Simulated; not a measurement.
## A run on Ni3Ge that went wrong

Intended: Ni3Ge, PBE, plane waves and PAW. The input:

```yaml
crystal:
  lattice:
    - [6.671367249, 0.0, 0.0]
    - [0.0, 6.671367249, 0.0]
    - [0.0, 0.0, 6.671367249]
  atoms:
    - { symbol: Ni, position: [0.5, 0.0, 0.5] }
    - { symbol: Ni, position: [0.0, 0.5, 0.5] }
    - { symbol: Ni, position: [0.5, 0.5, 0.0] }
    - { symbol: Ge, position: [0.0, 0.0, 0.0] }
basis:
  ecutwfc: 420
kpoints:
  mp_grid: { grid: [4, 4, 4] }
hamiltonian:
  xc: pbe
scf:
  occupations: { method: gaussian, width: 0.1 }
  max_iter: 95
output:
  forces: true
  stress: true
  eigenvalues: true
```

Command:

```bash
dft run input.yaml --threads 1 --pin off --max-ram 2560MiB --backend cpu --events-out ev --progress --plain --runs-dir out
```

From the log (HF is the Harris–Foulkes energy, dr2 the density residual in eV):

```text
Pseudopotential: Ni, paw, valence charge 18, recommended cutoff 420 eV (normal)
Pseudopotential: Ge, paw, valence charge 14, recommended cutoff 420 eV (normal)
Crystal: 4 atoms, lattice volume = 296.923 Å³
Basis set: ecut = 420 eV, 5743 PW (Γ), exchange–correlation on 90×90×90 points (8 copies of the dense FFT grid, shifted against one another)
Bands: 41, of which v1, the nominal top of the filled ones, is band 34 counted from 1 (33 counted from 0)
Symmetry: 48 space group operations
Space group: Pm-3m (ITA 221), of the structure as read, at distance tolerance 6.7e-5 Å
k-points: 10 of 64
Initial density: superposition of atomic densities, corrected by the library's trained network
SCF iter   1: HF=-21797.334027 eV  Δρ=4.50e-2  dr2=7.51e0
SCF iter   2: HF=-21797.030327 eV  Δρ=5.84e-2  dr2=7.09e0
SCF iter   3: HF=-21796.961955 eV  Δρ=2.70e-2  dr2=1.87e0
SCF iter   4: HF=-21797.060511 eV  Δρ=8.42e-3  dr2=3.62e-1
   ...
SCF iter  11: HF=-21797.080925 eV  Δρ=5.26e-6  dr2=2.12e-7
SCF iter  12: HF=-21797.080925 eV  Δρ=3.23e-5  dr2=7.35e-7
SCF iter  13: F=-21797.080925 eV  HF=-21797.080925 eV  Δρ=4.74e-6  dr2=3.95e-8
SCF 1 converged in 13 iterations: F = -21797.080925 eV  dr2 = 3.95e-8
SCF converged after 13 iterations
Free energy (F): -21797.080925 eV
E sigma→0 (E₀):  -21796.962152 eV
Entropy (-TS):   -0.237547 eV (-59.387 meV/atom)
Fermi energy:    -0.811819 eV
--- Forces (eV/Å), atoms counted from 1 ---
  atom   1  Ni     0.00000000    -0.00000000     0.00000000
  atom   2  Ni     0.00000000    -0.00000000     0.00000000
  atom   3  Ni     0.00000000     0.00000000    -0.00000000
  atom   4  Ge    -0.00000000    -0.00000000    -0.00000000
--- Stress (GPa, compression-positive) ---
       -3.117843       0.000000       0.000000
        0.000000      -3.117843       0.000000
        0.000000       0.000000      -3.117843
  P = ⅓ Tr σ = -3.1178 GPa (-31.178 kbar)
```

Question: The run converged, but its numbers aren't those of the intended crystal and state. Why?

Answer: The fault is lattice vectors in bohr read as angstrom. Every length is 1.89 times too long, so the atoms are nearly free. The cure is the vectors in angstrom.

Mended input, as a difference (which also takes the mesh and iteration limit of the reference run):

```diff
 crystal:
   lattice:
-    - [6.671367249, 0.0, 0.0]
-    - [0.0, 6.671367249, 0.0]
-    - [0.0, 0.0, 6.671367249]
+    - [3.5303341067, 0.0, 0.0]
+    - [0.0, 3.5303341067, 0.0]
+    - [0.0, 0.0, 3.5303341067]
 kpoints:
-  mp_grid: { grid: [4, 4, 4] }
+  mp_grid: { grid: [12, 12, 12] }
 scf:
-  max_iter: 95
```

Result of the mended run: a pressure of 8.44 GPa, no gap. The faulty run's energy lay 4.57 eV per atom higher.

The mended run took 8.7 s on 1 thread of Intel(R) Xeon(R) Platinum 8259CL CPU @ 2.50GHz (Skylake/Cascade Lake) (shared host), peak memory 0.46 GiB.